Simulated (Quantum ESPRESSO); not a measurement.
Input of a Quantum ESPRESSO 7.5 run:

The input pw.in:

```
&CONTROL
  calculation = 'scf'
  prefix = 'pwscf'
  outdir = './tmp'
  pseudo_dir = './pseudo'
  tprnfor = .true.
  tstress = .true.
  disk_io = 'nowf'
/
&SYSTEM
  ibrav = 0
  nat = 2
  ntyp = 2
  ecutwfc = 60
  ecutrho = 440
  nbnd = 14
  occupations = 'smearing'
  smearing = 'fd'
  degauss = 0.00367493
/
&ELECTRONS
  conv_thr = 4d-10
  electron_maxstep = 120
  mixing_beta = 0.5
/
ATOMIC_SPECIES
Rb    85.4678 Rb_ONCV_PBE-1.0.oncvpsp.upf
Cl    35.4500 cl_pbe_v1.4.uspp.F.UPF
CELL_PARAMETERS angstrom
   3.9359705100    0.0000000000    0.0000000000
   0.0000000000    3.9359705100    0.0000000000
   0.0000000000    0.0000000000    3.9359705100
ATOMIC_POSITIONS crystal
Rb     0.0069140000    0.0100370000   -0.0059130000
Cl     0.5076810000    0.5146940000    0.5112470000
K_POINTS automatic
7 7 7 0 0 0
```

Potentials or basis: SSSP 1.3 efficiency PBE.

Run with:

```sh
$ OMP_NUM_THREADS=1 pw.x -in pw.in > pw.out
```

(1) What does it give for the largest force?

(2) Predict the pressure.

(3) Estimate the band gap on the k mesh.

Answers

(1) 0.063 eV/Å.

(2) 1.0 GPa.

(3) 4.99 eV, indirect (least direct gap 5.06 eV).

Caveat: an odd mesh through Γ misses points on the zone boundary, where band edges often lie.

Run time: a run of the PBE single point behind this (2 atoms in its input) took 85 s of wall time on one thread of Intel Xeon Platinum 8488C (Sapphire Rapids). The host was shared with other jobs, which can slow a run.
